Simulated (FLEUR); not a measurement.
Runs of FLEUR MaX-R8.1 (later development tree) on TmSb. The structure is cubic, space group Fm-3m (No. 225). Conventional cell: a = 6.105 Å, b = 6.105 Å, c = 6.105 Å, α = 90.00°, β = 90.00°, γ = 90.00°. Around Tm (site symmetry m-3m) lie 6 Sb at 3.05 Å. Sb (site symmetry m-3m) has 6 Tm at 3.05 Å as nearest neighbours. 

```tsv
task	level	spin	muffin-tin radii	max iterations	mixing factor	mixer	mixer history	moment (μB)	V0 of scaled cells (Å³/atom)	B0 (GPa)
band structure	AM05	collinear, ferromagnetic start	Tm 2.66, Sb 2.53 bohr	60	0.05	Anderson	15	1.47	-	-
band structure	PBEsol	collinear, ferromagnetic start	Tm 2.66, Sb 2.53 bohr	60	0.05	Anderson	15	1.49	-	-
equation of state	AM05	collinear, program default start	Tm 2.66, Sb 2.45 bohr	-	-	-	-	-	(a)	43
equation of state	PBEsol	collinear, program default start	Tm 2.66, Sb 2.45 bohr	-	-	-	-	-	28.68	(b)
```

Alike in all rows: potentials or basis all-electron, FLAPW; cell as given; k mesh 8 × 8 × 8; smearing fermi-dirac 0.05 eV; kmax 4.1 1/bohr.

Problem. Fill in the values left out.

Solution. (a) 28.96; (b) 50.

Caveats: the magnetic or orbital state may not be the lowest; without U or exact exchange the f levels are misplaced, which can close gaps and shift moments and volumes.

Wall-clock times with 2 atoms in the input, where recorded: PBEsol band structure, 3.2 min; AM05 band structure, 5.5 min. They ran on one thread of Arm Neoverse V1. Launch command: `inpgen -f crystal.txt -profile fastHighL; fleur_MPI; fleur_MPI (bands)`. This isn't a like-for-like benchmark. The hosts were shared with other jobs, which can slow a run.
